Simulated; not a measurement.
# What moves the pressure of Na2S?

```xyz
3
Lattice="0.0000 3.2630 3.2630 3.2630 0.0000 3.2630 3.2630 3.2630 0.0000" Properties=species:S:1:pos:R:3 pbc="T T T"
Na    1.6315    1.6315    1.6315
Na    4.8945    4.8945    4.8945
S     0.0000    0.0000    0.0000
```

Atom numbers follow the list: Na1, Na2, S3.

The cell is COD entry 1011374, as deposited and not checked against the literature; nothing was relaxed.

These are results of DFT, PBE, all-electron LAPW, scalar-relativistic, not measurements.

Numerical set-up: a Γ-centred 8×8×8 k mesh, Fermi–Dirac smearing of 0.02 eV, basis error target 1 meV/atom, no spin polarisation.

In this reference run the pressure is 0.6 GPa (positive in compression). Each change below is made alone, on the same k mesh, with fractional coordinates held unless an atom is moved; x, y and z are the Cartesian axes.

Task: Order the changes by the shift of the pressure, most negative first.
A. atom 1 (Na) moved by (0.0000, 0.0000, 0.0800) Å
B. functional lda
C. x and y strained by -3 %, z held
D. functional pbesol

Result: B (-2.5 GPa), D (-0.9 GPa), A (0.0 GPa), C (+2.1 GPa).

Run times: 5 timed runs behind this (inputs of 3 atoms) took 4.5 to 20 s of wall time each (median 6.8 s), on one thread of Intel Xeon at 2.7 GHz (where recorded). Some hosts were shared with other jobs. The program was a development build.
